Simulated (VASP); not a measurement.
Input of a VASP 6.6.1 run:

The input INCAR:

```
ALGO = Normal
EDIFF = 1E-7
ENCUT = 520
GGA = PE
ISIF = 2
ISMEAR = 0
LASPH = T
LCHARG = F
LREAL = F
LWAVE = F
NBANDS = 12
NELM = 60
PREC = Accurate
SIGMA = 0.02
```

File KPOINTS:

```
k-points
0
Gamma
  8 8 8
```

Contents of POSCAR:

```
CsH
1.0
    0.0000000000      3.2166720559      3.2166720559
    3.2166720559      0.0000000000      3.2166720559
    3.2166720559      3.2166720559      0.0000000000
Cs H
1 1
Direct
    0.0000000000      0.0000000000      0.0000000000
    0.5000000000      0.5000000000      0.5000000000
```

Potentials or basis: VASP PAW PBE potentials, release 64 (Cs_sv, H).

The run is started by

```console
$ cat potpaw_PBE.64/Cs_sv/POTCAR potpaw_PBE.64/H/POTCAR > POTCAR
$ mpirun -np 1 vasp_std > vasp.out
```

(1) Predict the pressure.

(2) Estimate the band gap on the k mesh.

## Answers

(1) 0.0 GPa.

(2) 2.34 eV, direct.

Caveat: spin-orbit coupling is left out, which moves the levels of the heavy elements.

Run time: the PBE single point behind this (2 atoms in its input) took 12 s of wall time on one MPI rank of Intel Xeon 6975P-C (Granite Rapids). The host was shared with other jobs.
